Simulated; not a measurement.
# HgS: convergence with k mesh

Input of the first run (k mesh 3 × 3 × 3); the others differ in this setting and in those tied to it:

input.yaml

```yaml
crystal:
  lattice:
    - [0.0, 2.92585, 2.92585]
    - [2.92585, 0.0, 2.92585]
    - [2.92585, 2.92585, 0.0]
  atoms:
    - { symbol: Hg, position: [0.0, 0.0, 0.0] }
    - { symbol: S, position: [0.75, 0.75, 0.75] }
hamiltonian:
  xc: r2scan
  pseudopotentials: { kind: paw }
kpoints:
  mp_grid: { grid: [3, 3, 3] }
scf:
  occupations: { method: fermi_dirac, width: 0.05 }
output:
  forces: true
  stress: true
  eigenvalues: true
```

Potentials or basis: built-in PAW.

The run is started by

```bash
$ dft run input.yaml --threads 2 --pin off --max-ram 5632MiB --backend cpu --events-out ev --progress --plain --runs-dir out
```

Measurements of this composition are mostly on another form, of space group No. 152.

Hardware: 2 threads of Intel(R) Xeon(R) Processor @ 2.50GHz (Skylake/Cascade Lake), with other jobs on the host.

Task: The values tried are 3 × 3 × 3, 4 × 4 × 4, 5 × 5 × 5, 6 × 6 × 6, 7 × 7 × 7, 9 × 9 × 9, 11 × 11 × 11, 13 × 13 × 13, loosest first. From which on does the pressure stay within 0.1 GPa of the tightest run that finished?

Result: From 6 × 6 × 6 on.

```
      k mesh  energy less the tightest run, at zero smearing (meV/atom)  pressure (GPa)  SCF cycles  CPU time (s)  peak memory (GiB)
   3 × 3 × 3                                                     104.43            3.53           6           4.3               0.45
   4 × 4 × 4                                                      26.65            2.82           6             5               0.45
   5 × 5 × 5                                                       8.31            2.62           6           5.2               0.45
   6 × 6 × 6                                                       3.09            2.55           6           6.5               0.47
   7 × 7 × 7                                                       1.32            2.53           6           7.5               0.47
   9 × 9 × 9                                                       0.31            2.52           6            10                0.5
11 × 11 × 11                                                       0.08            2.51           6            16               0.53
13 × 13 × 13                                                       0.00            2.51           6            23               0.56
```

Against the tightest run, the energy stays within 1 meV/atom from 9 × 9 × 9 on. Meshes of other sizes hit other points, so gaps and Fermi surfaces needn't settle smoothly. The tightest run that finished is the yardstick and may itself not be fully converged.

Caveat, for the tightest run too: the PAW data sets come from PBE, with cores solved anew for the run's functional, which leaves a small shift of forces and pressure. The run has no spin-orbit coupling, so splittings on Hg are missing.
